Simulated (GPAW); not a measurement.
Set up this calculation in GPAW 26.7.0, as an ASE script.

```yaml
Task: equation of state
Functional: RPBE
Dispersion: D3
Potentials_or_basis: the program's PAW data sets (release 1.2.1) made for this functional
Cutoff: 800 eV
Basis: pw
k_mesh: 8 × 8 × 8
Occupations: fermi-dirac, width 0.05 eV
Spin: collinear spin, ferromagnetic start
Starting_moments: "[1.0, 0.0] μB"
Maxiter: 150
Eos_scales: "[0.94, 0.96, 0.98, 1.0, 1.02, 1.04, 1.06]"
```

The structure of NiO lies in NiO.cif:

```cif
data_NiO
_cell_length_a 2.94991039
_cell_length_b 2.94991039
_cell_length_c 2.94991039
_cell_angle_alpha 60.00000000
_cell_angle_beta 60.00000000
_cell_angle_gamma 60.00000000
_space_group_name_H-M_alt 'P1'
_space_group_name_Hall 'P 1'
_space_group_IT_number 1
loop_
_space_group_symop_operation_xyz
'x,y,z'
loop_
_atom_site_label
_atom_site_type_symbol
_atom_site_symmetry_multiplicity
_atom_site_Wyckoff_symbol
_atom_site_fract_x
_atom_site_fract_y
_atom_site_fract_z
_atom_site_occupancy
Ni1 Ni 1 a 0.0000000000 0.0000000000 0.0000000000 1
O1 O 1 a 0.5000000000 0.5000000000 0.5000000000 1
```

These files were run (other wordings do the same):

run.py

```python
from ase.calculators.mixing import SumCalculator
from ase.eos import EquationOfState
from ase.io import Trajectory, read
from ase.units import GPa
from dftd3.ase import DFTD3
from gpaw import GPAW, PW

atoms = read('NiO.cif')
atoms.set_initial_magnetic_moments([1.0, 0.0])

traj = Trajectory('eos.traj', 'w')
volumes, energies = [], []
for x in [0.94, 0.96, 0.98, 1.0, 1.02, 1.04, 1.06]:
    a = atoms.copy()
    a.set_cell(atoms.cell * x**(1 / 3), scale_atoms=True)
    calc = GPAW(mode=PW(800),
                xc='RPBE',
                kpts={'size': (8, 8, 8), 'gamma': True},
                occupations={'name': 'fermi-dirac', 'width': 0.05},
                nbands=22,
                convergence={'density': 1e-05, 'energy': 1e-05},
                maxiter=150,
                txt=f'eos-{x:.2f}.txt')
    a.calc = SumCalculator([calc, DFTD3(method='rpbe', damping='d3zero')])
    energies.append(a.get_potential_energy())
    volumes.append(a.get_volume())
    p = -a.get_stress()[:3].mean() / GPa
    calc.write(f'eos-{x:.2f}.gpw')
    traj.write(a)
    print(f'{x:.2f} {volumes[-1]:10.4f} A^3 {energies[-1]:14.6f} eV {p:9.3f} GPa', flush=True)

v0, e0, B = EquationOfState(volumes, energies, eos='birchmurnaghan').fit()
print(f'V0 = {v0:.4f} A^3, E0 = {e0:.6f} eV, B0 = {B / GPa:.2f} GPa')
```

Potentials or basis: the program's PAW data sets (release 1.2.1) made for this functional, pw.

Launch:

```console
$ OMP_NUM_THREADS=1 python run.py
```

Results of the run:

```
Equilibrium volume : 9.09 Å³/atom (rough: see the caveat)
Bulk modulus       : 829 GPa (rough)
```

Caveat: the energies scatter about the fit; the fit is doubtful: noisy points or a state that changes with volume.

Run time: 2.9 min on 1 thread of Intel(R) Xeon(R) 6975P-C (Granite Rapids) (shared host), peak memory 0.3 GiB.
